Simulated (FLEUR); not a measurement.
**Zr2BN: equation of state with r2SCAN**

Zr2BN:

```
Zr N B
1.0
     1.66778    0.96289    5.53544
    -1.66778    0.96289    5.53544
     0.00000   -1.92579    5.53544
Zr N B
2 1 1
Direct
  0.74754 0.74754 0.74754
  0.25246 0.25246 0.25246
  0.00000 0.00000 0.00000
  0.50000 0.50000 0.50000
```

The cell comes from a database or a generator and needn't be the stable form of this composition.

```yaml
Program: FLEUR MaX-R8.1 (later development tree)
Task: equation of state
Functional: r2SCAN
Potentials_or_basis: all-electron
Basis: FLAPW
Kmax: 4.59 1/bohr
k_mesh: 9 × 9 × 9
Occupations: fermi-dirac, width 0.05 eV
Spin: no spin polarisation
Gmax: 14.2 1/bohr
Muffin-tin_radii: Zr 2.42, N 1.57, B 1.65 bohr
lmax: Zr 10, N 8, B 8
lnonsphr: Zr 10, N 8, B 8
Local_orbitals_a_species: Zr 5, N 3, B 3
```

```yaml
Equilibrium_volume: 13.33 Å³/atom
Bulk_modulus_at_fixed_shape_and_positions: 208 GPa
```

Energy against volume, from the lowest point:
| volume (Å³/atom) | energy (meV/atom) |
| --- | --- |
| 12.534 | 34.39 |
| 12.801 | 14.71 |
| 13.334 | 0.00 |
| 13.867 | 13.16 |
| 14.134 | 28.51 |

Caveat: the meta-GGA is that of a development version, with a GGA for the radial functions and cores and without core tails; the cell was scaled at fixed shape and fractional positions, which overstates the stiffness of a crystal with free parameters, most of all of layers and chains.
